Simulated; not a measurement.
Predict the output of the script below (the DFT code, driven from Python).

`mass_rb2te.py`:
```python
"""Effective masses of Rb2Te by finite differences."""

import dft as az
import numpy as np

XC = "pbesol"
VDW = "D3(BJ)"
CUTOFF = 630
KGRID = (4, 4, 4)
BETA = 0.7
OCCUPATIONS = "fixed"


def main() -> None:
    lattice = az.Lattice.of(
        (0.0, 4.28110443, 4.28110443),
        (4.28110443, 0.0, 4.28110443),
        (4.28110443, 4.28110443, 0.0),
    )
    sites = [
        ("Rb", (0.25, 0.25, 0.25)),
        ("Rb", (0.75, 0.75, 0.75)),
        ("Te", (0.0, 0.0, 0.0)),
    ]
    crystal = az.Crystal(lattice=lattice)
    for symbol, position in sites:
        crystal = crystal.atom(symbol, position)

    job = (
        crystal.calculation()
        .functional(XC, dispersion=VDW)
        .basis(CUTOFF, density_ratio=8)
        .kpoints(*KGRID)
        .mixing("anderson", beta=BETA)
        .occupations(OCCUPATIONS)
    )
    # step 1: where the edges lie on the mesh
    done = job.band_table().run(threads=1, pin="off")
    r = done.report
    levels = np.array(r["eigenvalues_ev"])
    filled = round(r["n_electrons"] / 2)
    edges = {"top filled band": (filled - 1, levels[:, filled - 1].argmax()), "lowest empty band": (filled, levels[:, filled].argmin())}
    gap = levels[:, filled].min() - levels[:, filled - 1].max()
    print(f"gap on the mesh {gap:.3f} eV")
    if gap <= 0.05:
        print("no gap: band-edge masses have no meaning here")
        edges = {}
    reciprocal = 2 * np.pi * np.linalg.inv(done.lattice.cell_ang).T
    step = 0.03  # 1/A

    # second differences give the curvature tensor; masses are hbar^2/m_e = 7.61996 eV A^2 over its eigenvalues
    pairs = [(0, 1), (0, 2), (1, 2)]
    moves = [sign * axis for axis in np.eye(3) for sign in (-1, 1)]
    moves += [s1 * np.eye(3)[i] + s2 * np.eye(3)[j] for i, j in pairs for s1 in (1, -1) for s2 in (1, -1)]
    for name, (band, index) in edges.items():
        together = int(np.sum(np.abs(levels[index] - levels[index, band]) < 2e-3))
        print(name, "at k =", np.round(r["kpoints_frac"][index], 4), f"E = {levels[index, band]:.4f} eV, degeneracy {together}")
        centre = np.array(r["kpoints_frac"][index]) @ reciprocal
        points = [centre] + [centre + step * move for move in moves]
        table = job.band_structure(points, intervals=1, cartesian=True).run(threads=1, pin="off").band_structure().channels[0].eigenvalues_ev
        if together > 1:
            level = np.flatnonzero(np.abs(levels[index] - levels[index, band]) < 2e-3)
            along = (table[1, level] + table[2, level] - 2 * table[0, level]) / step ** 2
            print("  degenerate level, no single mass tensor; masses of its branches along x:", np.round(7.61996 / along, 3), "m_e")
            continue
        e = table[:, band]
        hessian = np.diag((e[1:7:2] + e[2:7:2] - 2 * e[0]) / step ** 2)
        for (i, j), (pp, pm, mp, mm) in zip(pairs, e[7:].reshape(3, 4)):
            hessian[i, j] = hessian[j, i] = (pp - pm - mp + mm) / (4 * step ** 2)
        curvatures, axes = np.linalg.eigh(hessian)
        slope = (e[2:7:2] - e[1:7:2]) / (2 * step)
        print("  slope (eV A):", np.round(slope, 3) + 0.0, "" if np.abs(slope).max() < 0.05 else "- no extremum here, so these are local curvatures and no band-edge masses")
        for curvature, axis in zip(curvatures, axes.T):
            print(f"  principal mass {7.61996 / curvature:8.3f} m_e along", np.round(axis, 2) + 0.0)


if __name__ == "__main__":
    main()
```

```console
$ python mass_rb2te.py
gap on the mesh 1.830 eV
top filled band at k = [ 0.  -0.5 -0.5] E = 2.6782 eV, degeneracy 2
  degenerate level, no single mass tensor; masses of its branches along x: [-4.433 -4.433] m_e
lowest empty band at k = [0. 0. 0.] E = 4.5079 eV, degeneracy 1
  slope (eV A): [0. 0. 0.]
  principal mass    0.295 m_e along [0.43 0.9  0.02]
  principal mass    0.295 m_e along [ 0.9  -0.43  0.01]
  principal mass    0.295 m_e along [-0.02 -0.01  1.  ]
```

These settings explore the input space; cutoff and mesh may be short of convergence. Semilocal gaps usually lie well under measured ones. The computed bands are complete only to about 4.7 eV above the Fermi level. This cell is a computed structure, which may not be the phase found in nature. Gaps and levels are Kohn-Sham values on a finite set of k-points, without spin-orbit coupling. The masses are finite-difference curvatures at extrema found on a coarse mesh, which needn't be the true band edges; a step that is long against the gap makes them too heavy. Negative values are curvatures of valence bands (the hole mass is their size). Spin-orbit coupling is left out, and light masses scale with the Kohn-Sham gap. Wall time of the script: 23 s on 1 thread of Arm Neoverse N1, on a shared host, peak memory 0.65 GiB.

(Lines on the test bed's own set-up are left out of the output.)
